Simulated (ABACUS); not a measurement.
The system is CaNi2.

```
Ni Ca
1.0
     0.00000    3.56266    3.56266
     3.56266    0.00000    3.56266
     3.56266    3.56266    0.00000
Ni Ca
4 2
Cartesian
  2.6720 2.6720 0.8907
  2.6720 0.8907 2.6720
  0.8907 2.6720 2.6720
  0.8907 0.8907 0.8907
  5.3440 5.3440 5.3440
  3.5627 3.5627 3.5627
```

The cell is a database's computed one.

```yaml
Program: ABACUS 3.10.1
Task: single point
Functional: PBE
Potentials_or_basis: PseudoDojo NC SR 0.4.1 PBE standard
Cutoff: 1333 eV
Density_cutoff: 5333 eV
Basis: plane waves
k_mesh: 7 × 7 × 7
Occupations: fermi-dirac, width 0.05 eV
Spin: collinear spin, ferromagnetic start
Starting_moments: "[1.0, 1.0, 1.0, 1.0, 0.0, 0.0] μB"
```

On this cell: pressure 3.0 GPa; largest force zero by symmetry; net moment 0.00 μB per cell; band gap on the k mesh none (metal or under the smearing width).

The same run follows on a disturbed copy (atoms moved at random, drawn with an rms of 0.05 Å):

```
Ni Ca
1.0
     0.00000    3.56266    3.56266
     3.56266    0.00000    3.56266
     3.56266    3.56266    0.00000
Ni Ca
4 2
Direct
  0.12181 0.12687 0.62665
  0.13053 0.63066 0.12672
  0.61998 0.11807 0.13335
  0.12003 0.12028 0.13217
  0.75571 0.75250 0.74682
  0.50300 0.50275 0.49872
```

Question: What changes?

Answer: The energy (extrapolated to zero smearing) moves by +3.8 meV/atom; pressure 3.1 GPa; largest force 0.343 eV/Å; net moment 0.00 μB per cell; band gap on the k mesh none (metal or under the smearing width).

Forces on the atoms (eV/Å):
```
Ni   0.040  0.084  0.024
Ni  -0.202 -0.076 -0.266
Ni   0.048 -0.098  0.247
Ni   0.039 -0.049  0.284
Ca   0.072  0.056 -0.181
Ca   0.002  0.082 -0.108
```

Stress tensor (GPa, compression positive):
```
 3.17 -0.02  0.06
-0.02  3.07  0.02
 0.06  0.02  3.18
```

Of two timed runs behind this (PBE single point; inputs of 6 atoms), the shorter needed 2.3 min of wall time and the longer 27 min, on 4 MPI ranks of Intel Xeon Platinum 8488C (Sapphire Rapids). Launch command: `OMP_NUM_THREADS=1 mpirun -np 4 abacus > log`. The hosts were shared, so the times are rough.
